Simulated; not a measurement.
**ZrB2 under changes of volume**

One of the cells (10.249 Å³/atom); the others are scaled copies at fixed shape and fractional positions:

```
CELL_PARAMETERS angstrom
3.17000 0.00000 0.00000
-1.58500 2.74530 0.00000
0.00000 0.00000 3.53300
ATOMIC_POSITIONS crystal
Zr 0.00000 0.00000 0.00000
B 0.66667 0.33333 0.50000
B 0.33333 0.66667 0.50000
```

* Program: an electronic-structure code
* Functional: r2SCAN
* Potentials or basis: all-electron LAPW, scalar-relativistic
* Cutoff: 255 eV (chosen from the basis error)
* Basis error allowed: 0.002 eV/atom
* k mesh: 10 × 10 × 8
* Occupations: fermi-dirac, width 0.05 eV
* Spin: no spin polarisation

| volume (Å³/atom) | energy over the lowest point (meV/atom) | pressure (GPa) |
| --- | --- | --- |
| 9.634 | ? | ? |
| 9.839 | 15.50 | 11.7 |
| 10.044 | 4.27 | 6.0 |
| 10.249 | 0.00 | 0.8 |
| 10.454 | 2.05 | -3.9 |
| 10.659 | 9.83 | -8.2 |
| 10.864 | 22.81 | -12.0 |

Q: What does the run at 9.634 Å³/atom give?

A: Energy over the lowest point 34.43 meV/atom; pressure 18.0 GPa.

Worked out: A Birch-Murnaghan fit of order 3 (a polynomial in V^(-2/3)) to the other rows has its minimum at 10.28 Å³/atom with B0 = V·E''(V) = 244 GPa and B' = 3.9 at fixed shape and positions, which overstates the stiffness. It gives 34.42 meV/atom at 9.634 Å³/atom, against the run's 34.43, and -dE/dV = 18.0 GPa, against 18.0.

Energies are extrapolated to zero smearing.

Run times: 7 timed runs behind this (r2SCAN single point; inputs of 3 atoms) needed 5.6 to 6.8 s of wall time each (median 6 s), on 2 threads of Arm Neoverse V2. Launch command: `dft run input.yaml --threads 2 --pin off --max-ram 8192MiB --backend cpu --events-out ev --progress --plain --runs-dir out`. The hosts were shared, so the times are rough. The program was a development build.
